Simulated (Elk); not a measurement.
# Core levels of LaP

```
CELL_PARAMETERS angstrom
0.00000 3.03325 3.03325
3.03325 0.00000 3.03325
3.03325 3.03325 0.00000
ATOMIC_POSITIONS crystal
La 0.00000 0.00000 0.00000
P 0.50000 0.50000 0.50000
```

Atom numbers follow the list: La1, P2.

Structure from Materials Project entry mp-2384 (possibly hypothetical), not relaxed further.

All numbers below come from DFT, PBE, all-electron APW+lo, Dirac cores, scalar-relativistic bands in Elk 11.2.3 with local patches.

Settings: a Γ-centred 8×8×8 k mesh, Fermi–Dirac smearing of 0.0272 eV, R·Kmax = 8 on the mean sphere radius, lmax = 10, no spin polarisation; local orbitals for empty d or f shells were added to the species files; no run of a second program bears this one out, and levels, gaps and moments can depend on Elk's basis and start.

Levels are Kohn–Sham eigenvalues in eV below the Fermi level. Cores are solved by the Dirac equation on point nuclei, without Breit or QED terms; the bands are scalar-relativistic. These are initial-state values: measured binding energies are usually larger (except deep s levels of the heaviest atoms), while splittings and shifts carry over better.

La1 (sphere radius 2.80 bohr, 54.52 e inside): 1s 38712.6, 2s 6153.8, 2p1/2 5803.0, 2p3/2 5389.9, 3s 1310.26, 3p1/2 1162.42, 3p3/2 1081.90, 3d3/2 823.09, 3d5/2 805.86, 4s 258.59, 4p1/2 204.21, 4p3/2 187.09, 4d3/2 97.99, 4d5/2 95.02

(1) List the core levels of P2.

(2) What are the spin–orbit splittings of the core shells of P2?

Answers

(1) 1s 2076.4, 2s 166.59, 2p1/2 117.68, 2p3/2 116.76.

(2) 2p 0.9 eV.

Time and hardware: the Elk run behind this (2 atoms in its input) took 82 s of wall time on one thread of Arm Neoverse N1. The command was `OMP_NUM_THREADS=1 elk`. The host was shared with other jobs, which can slow a run.
